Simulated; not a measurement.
## Computed properties of TaCo₃

```
CELL_PARAMETERS angstrom
3.67000 0.00000 0.00000
0.00000 3.67000 0.00000
0.00000 0.00000 3.67000
ATOMIC_POSITIONS crystal
Ta 0.00000 0.00000 0.00000
Co 0.00000 0.50000 0.50000
Co 0.50000 0.00000 0.50000
Co 0.50000 0.50000 0.00000
```

Atom numbers follow the list: Ta1, Co2, Co3, Co4.

The cell comes from COD entry 1525075, which wasn't checked; take it as a given geometry.

No spin–orbit coupling, which matters for the heavy atoms here.

Levels of theory: DFT, PBE, all-electron LAPW, scalar-relativistic; DFT, PBE, PAW with the program's default frozen-core files, scalar-relativistic.

For LAPW: a Γ-centred 9×9×9 k mesh, Fermi–Dirac smearing of 0.08 eV, basis error target 0.5 meV/atom, spin-polarised from start moments Co2 2, Co3 2, Co4 2 μB (the moments died away, and the run ended non-magnetic). PAW takes a cutoff of 420 eV at this cell. The runs share mesh, smearing and spin set-up. Values come from LAPW unless marked.

```
Pressure at this cell                                                                                                  : -6.38 GPa
Band gap                                                                                                               : none: bands cross the Fermi level, a metal
Density of states at the Fermi level (0.2 eV bin)                                                                      : 3.47 states/eV per cell
Löwdin charges (with 0.69 e of the cell spilling out of the atomic basis, so their sizes and signs hang on that basis) : Ta1 -0.14, Co2 0.27 e
Bader charges (from the PAW run)                                                                                       : Ta1 +1.17, Co2 -0.39 e
Volume per atom                                                                                                        : 12.36 Å³
```

Of two timed runs behind this (inputs of 4 atoms), the shorter needed 72 s of wall time and the longer 3.8 min, on one thread (processor not recorded). The program was a development build.
